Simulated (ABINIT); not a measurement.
# RbCl (Pm-3m) in ABINIT: notebook

The runs below take RbCl through single point, with PBEsol, WC.

All numbers are computed with ABINIT 10.8.3 (patched build); they aren't measurements. Logs are shortened: lines on timing, memory, paths and dates and some standing lists are left out, and cuts for length are marked. The log counts tension as positive stress, the text compression.

### Step 1. The structure

Symmetry: Pm-3m, No. 221, cubic system. Conventional cell: a = 3.936 Å, b = 3.936 Å, c = 3.936 Å, α = 90.00°, β = 90.00°, γ = 90.00°. Rb (site symmetry m-3m) is surrounded by 8 Cl at 3.41 Å. Around Cl (site symmetry m-3m) lie 8 Rb at 3.41 Å.

Measurements of this composition are mostly on another form, of space group No. 225.

### Step 2. Single point, PBEsol

Input file run.abi:

```
pp_dirpath "./"
pseudos "Rb.GGA_PBE-JTH.xml, Cl.GGA_PBE-JTH.xml"

acell 3.93597051 3.93597051 3.93597051 Angstrom
rprim
     1.0000000000     0.0000000000     0.0000000000
     0.0000000000     1.0000000000     0.0000000000
     0.0000000000     0.0000000000     1.0000000000
ntypat 2
znucl 37 17
natom 2
typat 1 2
xred
     0.0000000000     0.0000000000     0.0000000000
     0.5000000000     0.5000000000     0.5000000000

ecut 680.284656 eV
pawecutdg 47.0
pawxcdev 0

kptopt 1
ngkpt 5 5 5
nshiftk 1
shiftk 0.0 0.0 0.0

ixc -116133

nband 12
occopt 3
tsmear 0.05 eV

nstep 100
tolvrs 1.0e-9

iomode 3
prtwf 0
prteig 0
prtebands 0
enunit 1
prtden 1
prtvha 1
prtvclmb 1
prtpot 1
```

Potentials or basis: JTH PAW PBE v2.0.

Command:

```bash
$ abinit run.abi > log 2>&1
```

run.abo:

```text
.Version 10.8.3 of ABINIT
 Symmetries : space group Pm -3 m (#221); Bravais cP (primitive cubic)
================================================================================
 Values of the parameters that define the memory need of the present run
     intxc =       0    ionmov =       0      iscf =      17    lmnmax =      13
     lnmax =       5     mgfft =      36  mpssoang =       3    mqgrid =    3001
     natom =       2  nloc_mem =       2    nspden =       1   nspinor =       1
    nsppol =       1      nsym =      48    n1xccc =       1    ntypat =       2
    occopt =       3   xclevel =       2
       mpw =        2473          nfft =       46656          nkpt =          10
 PAW method is used; the additional fine FFT grid is defined by:
   mgfftf=        48    nfftf =    110592
================================================================================
================================================================================

--------------------------------------------------------------------------------
------------- Echo of variables that govern the present computation ------------
--------------------------------------------------------------------------------
 -outvars: echo values of preprocessed input variables --------
            acell      7.4379063035E+00  7.4379063035E+00  7.4379063035E+00 Bohr
              amu      8.54678000E+01  3.54527000E+01
             ecut      2.50000000E+01 Hartree
           enunit           1
              ixc     -116133
         kptrlatt        5    0    0      0    5    0      0    0    5
          kptrlen      3.71895315E+01
            natom           2
            nband          12
            ngfft          36      36      36
          ngfftdg          48      48      48
             nkpt          10
            nstep         100
             nsym          48
           ntypat           2
           occopt           3
        pawecutdg      4.70000000E+01 Hartree
         pawxcdev           0
        prtebands           0
           prteig           0
           prtpot           1
         prtvclmb           1
           prtvha           1
            prtwf           0
          spgroup         221
           tolvrs      1.00000000E-09
           tsmear      1.83746611E-03 Hartree
            typat      1  2
           useylm           1
           xangst      0.0000000000E+00  0.0000000000E+00  0.0000000000E+00
                       1.9679852550E+00  1.9679852550E+00  1.9679852550E+00
            xcart      0.0000000000E+00  0.0000000000E+00  0.0000000000E+00
                       3.7189531518E+00  3.7189531518E+00  3.7189531518E+00
             xred      0.0000000000E+00  0.0000000000E+00  0.0000000000E+00
                       5.0000000000E-01  5.0000000000E-01  5.0000000000E-01
            znucl       37.00000   17.00000

================================================================================

 chkinp: Checking input parameters for consistency.

================================================================================
== DATASET  1 ==================================================================

--- !DatasetInfo
iteration_state: {dtset: 1, }
dimensions: {natom: 2, nkpt: 10, mband: 12, nsppol: 1, nspinor: 1, nspden: 1, mpw: 2473, }
cutoff_energies: {ecut:  25.0, pawecutdg:  47.0, }
electrons: {nelect:   1.60000000E+01, charge:   0.00000000E+00, occopt:   3.00000000E+00, tsmear:   1.83746611E-03, }
meta: {optdriver: 0, ionmov: 0, optcell: 0, iscf: 17, paral_kgb: 0, }
...

 Real(R)+Recip(G) space primitive vectors, cartesian coordinates (Bohr,Bohr^-1):
 R(1)=  7.4379063  0.0000000  0.0000000  G(1)=  0.1344464  0.0000000  0.0000000
 R(2)=  0.0000000  7.4379063  0.0000000  G(2)=  0.0000000  0.1344464  0.0000000
 R(3)=  0.0000000  0.0000000  7.4379063  G(3)=  0.0000000  0.0000000  0.1344464
 Unit cell volume ucvol=  4.1148320E+02 bohr^3
 Angles (23,13,12)=  9.00000000E+01  9.00000000E+01  9.00000000E+01 degrees

 Coarse grid specifications (used for wave-functions):

 getcut: wavevector=  0.0000  0.0000  0.0000  ngfft=  36  36  36
         ecut(hartree)=     25.000   => boxcut(ratio)=   2.15039

 Fine grid specifications (used for densities):

 getcut: wavevector=  0.0000  0.0000  0.0000  ngfft=  48  48  48
         ecut(hartree)=     47.000   => boxcut(ratio)=   2.09111

--- Pseudopotential description ------------------------------------------------
- pspini: atom type   1  psp file is ./Rb.GGA_PBE-JTH.xml
 Pseudopotential format is: paw10
 basis_size (lnmax)=  5 (lmn_size= 13), orbitals=   0   0   1   1   2
 Spheres core radius: rc_sph= 2.31324876
 Shapefunction is BESSEL type: shapef(r,l)=aa(1,l)*jl(q(1,l)*r)+aa(2,l)*jl(q(2,l)*r)
 Radius for shape functions =  1.75956284
 Compensation charge density is not taken into account in XC energy/potential

- pspini: atom type   2  psp file is ./Cl.GGA_PBE-JTH.xml
 Pseudopotential format is: paw10
 basis_size (lnmax)=  4 (lmn_size=  8), orbitals=   0   0   1   1
 Spheres core radius: rc_sph= 1.80364889
 Shapefunction is SIN type: shapef(r)=[sin(pi*r/rshp)/(pi*r/rshp)]**2
 Radius for shape functions =  1.25423680
 Compensation charge density is not taken into account in XC energy/potential

   8.69877870E+02                                ecore*ucvol(ha*bohr**3)
--------------------------------------------------------------------------------

================================================================================

--- !BeginCycle
iteration_state: {dtset: 1, }
solver: {iscf: 17, nstep: 100, nline: 4, wfoptalg: 10, }
tolerances: {tolvrs: 1.00E-09, }
...

     iter   Etot(hartree)      deltaE(h)  residm     nres2
 ETOT  1  -39.578854889167    -3.958E+01 2.306E-02 1.546E+00
 ETOT  2  -39.601032595825    -2.218E-02 4.283E-03 3.827E-01
 ETOT  3  -39.600188782965     8.438E-04 5.328E-04 1.430E-01
 ETOT  4  -39.599769905484     4.189E-04 2.098E-04 9.245E-03
 ETOT  5  -39.599787768528    -1.786E-05 4.668E-04 6.264E-04
 ETOT  6  -39.599792546920    -4.778E-06 1.498E-04 3.910E-05
 ETOT  7  -39.599792631857    -8.494E-08 5.960E-04 8.617E-06
 ETOT  8  -39.599792597463     3.439E-08 1.004E-04 8.599E-07
 ETOT  9  -39.599792595307     2.156E-09 3.234E-04 2.578E-08
 ETOT 10  -39.599792595286     2.029E-11 6.565E-05 1.085E-09
 ETOT 11  -39.599792595285     1.236E-12 1.150E-04 1.883E-10

 At SCF step   11       nres2   =  1.88E-10 < tolvrs=  1.00E-09 =>converged.

 Cartesian components of stress tensor (hartree/bohr^3)
  sigma(1 1)=  1.99936996E-05  sigma(3 2)=  0.00000000E+00
  sigma(2 2)=  1.99936996E-05  sigma(3 1)=  0.00000000E+00
  sigma(3 3)=  1.99936996E-05  sigma(2 1)=  0.00000000E+00

--- !ResultsGS
iteration_state: {dtset: 1, }
comment   : Summary of ground state results
lattice_vectors:
- [  7.4379063,   0.0000000,   0.0000000, ]
- [  0.0000000,   7.4379063,   0.0000000, ]
- [  0.0000000,   0.0000000,   7.4379063, ]
lattice_lengths: [   7.43791,    7.43791,    7.43791, ]
lattice_angles: [ 90.000,  90.000,  90.000, ] # degrees, (23, 13, 12)
lattice_volume:   4.1148320E+02
convergence: {deltae:  1.236E-12, res2:  1.883E-10, residm:  1.150E-04, diffor: null, }
etotal    :  -3.95997926E+01
entropy   :   0.00000000E+00
fermie    :   7.18807543E-02
cartesian_stress_tensor: # hartree/bohr^3
- [  1.99936996E-05,   0.00000000E+00,   0.00000000E+00, ]
- [  0.00000000E+00,   1.99936996E-05,   0.00000000E+00, ]
- [  0.00000000E+00,   0.00000000E+00,   1.99936996E-05, ]
pressure_GPa:  -5.8823E-01
xred      :
- [  0.0000E+00,   0.0000E+00,   0.0000E+00, Rb]
- [  5.0000E-01,   5.0000E-01,   5.0000E-01, Cl]
cartesian_forces: # hartree/bohr
- [ -0.00000000E+00,  -0.00000000E+00,  -0.00000000E+00, ]
- [ -0.00000000E+00,  -0.00000000E+00,  -0.00000000E+00, ]
force_length_stats: {min:   0.00000000E+00, max:   0.00000000E+00, mean:   0.00000000E+00, }
...

 Integrated electronic density in atomic spheres:
 ------------------------------------------------
 Atom  Sphere_radius  Integrated_density
    1        2.31325          6.89121505
    2        1.80365          4.34494342

================================================================================

 ----iterations are completed or convergence reached----

 Mean square residual over all n,k,spin=   14.370E-07; max=  11.504E-05
 reduced coordinates (array xred) for    2 atoms
       0.000000000000      0.000000000000      0.000000000000
       0.500000000000      0.500000000000      0.500000000000
 rms dE/dt=  0.0000E+00; max dE/dt=  0.0000E+00; dE/dt below (all hartree)
    1       0.000000000000      0.000000000000      0.000000000000
    2       0.000000000000      0.000000000000      0.000000000000

 cartesian coordinates (angstrom) at end:
    1      0.00000000000000     0.00000000000000     0.00000000000000
    2      1.96798525500000     1.96798525500000     1.96798525500000

 cartesian forces (hartree/bohr) at end:
    1     -0.00000000000000    -0.00000000000000    -0.00000000000000
    2     -0.00000000000000    -0.00000000000000    -0.00000000000000
 frms,max,avg= 0.0000000E+00 0.0000000E+00   0.000E+00  0.000E+00  0.000E+00 h/b

 cartesian forces (eV/Angstrom) at end:
    1     -0.00000000000000    -0.00000000000000    -0.00000000000000
    2     -0.00000000000000    -0.00000000000000    -0.00000000000000
 frms,max,avg= 0.0000000E+00 0.0000000E+00   0.000E+00  0.000E+00  0.000E+00 e/A
 length scales=  7.437906303550  7.437906303550  7.437906303550 bohr
              =  3.935970510000  3.935970510000  3.935970510000 angstroms
 Fermi (or HOMO) energy (eV) =   1.95597   Average Vxc (eV)=  -8.55662
 Eigenvalues (   eV  ) for nkpt=  10  k points:
 kpt#   1, nband= 12, wtk=  0.00800, kpt=  0.0000  0.0000  0.0000 (reduced coord)
 -25.45935  -13.32465   -9.38258   -9.38258   -9.38258   -1.05084   -1.05084   -1.05084
   3.80605    5.22196    5.22196   10.09438
 prteigrs : prtvol=0 or 1, do not print more k-points.

--- !EnergyTerms
iteration_state     : {dtset: 1, }
comment             : Components of total free energy in Hartree
kinetic             :  1.51241635910421E+01
hartree             :  6.41645008971440E+00
xc                  : -1.10594685724313E+01
Ewald energy        : -3.15876931880522E+01
psp_core            :  2.11400579116361E+00
local_psp           : -1.98840677380257E+01
PAW spherical_terms : -7.23192103701379E-01
internal            : -3.95998021302905E+01
'-kT*entropy'       :  1.25327081198538E-15
total_energy        : -3.95998021302905E+01
total_energy_eV     : -1.07756551103176E+03
...

--- !EnergyTermsDC
iteration_state     : {dtset: 1, }
comment             : '"Double-counting" decomposition of free energy'
band_energy         : -5.29627896560758E+00
Ewald energy        : -3.15876931880522E+01
psp_core            :  2.11400579116361E+00
xc_dc               : -5.90099556979047E+00
PAW spherical_terms :  1.07116933700149E+00
internal            : -3.95997925952852E+01
'-kT*entropy'       :  1.25327081198538E-15
total_energy_dc     : -3.95997925952852E+01
total_energy_dc_eV  : -1.07756525157104E+03
...

--- !EnergyTermsWithPAWCore
iteration_state     : {dtset: 1, }
comment             : 'Components of total free energy, including PAW core contributions'
Total energy        : -3.44033547477709E+03
Total energy DC     : -3.44033546524209E+03
Total energy (eV)   : -9.36162974199099E+04
Total energy DC (eV): -9.36162971604492E+04
...

 Cartesian components of stress tensor (hartree/bohr^3)
  sigma(1 1)=  1.99936996E-05  sigma(3 2)=  0.00000000E+00
  sigma(2 2)=  1.99936996E-05  sigma(3 1)=  0.00000000E+00
  sigma(3 3)=  1.99936996E-05  sigma(2 1)=  0.00000000E+00

-Cartesian components of stress tensor (GPa)         [Pressure= -5.8823E-01 GPa]
- sigma(1 1)=  5.88234952E-01  sigma(3 2)=  0.00000000E+00
- sigma(2 2)=  5.88234952E-01  sigma(3 1)=  0.00000000E+00
- sigma(3 3)=  5.88234952E-01  sigma(2 1)=  0.00000000E+00

== END DATASET(S) ==============================================================
================================================================================

 -outvars: echo values of variables after computation  --------
            acell      7.4379063035E+00  7.4379063035E+00  7.4379063035E+00 Bohr
           etotal     -3.9599792595E+01
            fcart     -0.0000000000E+00 -0.0000000000E+00 -0.0000000000E+00
                      -0.0000000000E+00 -0.0000000000E+00 -0.0000000000E+00
           strten      1.9993699647E-05  1.9993699647E-05  1.9993699647E-05
                       0.0000000000E+00  0.0000000000E+00  0.0000000000E+00
           xangst      0.0000000000E+00  0.0000000000E+00  0.0000000000E+00
                       1.9679852550E+00  1.9679852550E+00  1.9679852550E+00
             xred      0.0000000000E+00  0.0000000000E+00  0.0000000000E+00
                       5.0000000000E-01  5.0000000000E-01  5.0000000000E-01
 Calculation completed.
```

Wall time 16 s (1 thread of Arm Neoverse V1, shared host); peak memory 0.12 GiB.

What came out:

```yaml
Free_energy: -1077.5653 eV
Pressure: -0.6 GPa
Band_gap_on_the_k_mesh: 4.80 eV, indirect (least direct gap 4.86 eV)
Valence_electrons_inside_the_program's_atomic_spheres: Rb 6.89; Cl 4.34
```

Caveat: the PAW data sets were made with another functional, which shifts forces and pressure a little; an odd mesh through Γ misses points on the zone boundary, where band edges often lie.

### Step 3. Single point, WC

Input file run.abi:

```
# Pseudopotentials
pp_dirpath "./"
pseudos "Rb.upf, Cl.upf"

# Structure
acell 3.93597051 3.93597051 3.93597051 Angstrom
rprim
     1.0000000000     0.0000000000     0.0000000000
     0.0000000000     1.0000000000     0.0000000000
     0.0000000000     0.0000000000     1.0000000000
ntypat 2
znucl 37 17
natom 2
typat 1 2
xcart
     0.0000000000     0.0000000000     0.0000000000
     1.9679852550     1.9679852550     1.9679852550 Angstrom

# Plane-wave basis
ecut 680.284656 eV

# k points
kptopt 1
ngkpt 5 5 5
nshiftk 1
shiftk 0.0 0.0 0.0

# Exchange and correlation
ixc 23

# Bands and occupations
nband 12
occopt 3
tsmear 0.00183747

# SCF cycle
nstep 100
tolvrs 1.0e-10

# Output
iomode 3
prtwf 0
prtden 0
prteig 0
prtebands 0
enunit 2
```

Potentials or basis: PseudoDojo NC SR PBEsol v0.4 stringent.

Command:

```bash
$ abinit run.abi > log 2>&1
```

It took 9.8 s on 1 thread of Arm Neoverse V1, shared host; peak memory 0.07 GiB.

The run converged. Its results:

```yaml
Free_energy: -1186.4962 eV
Pressure: -0.7 GPa
Band_gap_on_the_k_mesh: 4.85 eV, indirect (least direct gap 4.90 eV)
Valence_electrons_inside_the_program's_atomic_spheres: Rb 6.01; Cl 5.05
```

Levels at points of the mesh, in eV from the valence-band top:
```
           k point  band 6  band 7  band 8  band 9  band 10  band 11
(0.00, 0.00, 0.00)   -0.06   -0.06   -0.06    4.85     6.19     6.19
```

Caveat: the cutoff is short for stress, so the pressure is rough; the potentials were made for another functional, which shifts forces and pressure; an odd mesh through Γ misses points on the zone boundary, where band edges often lie.
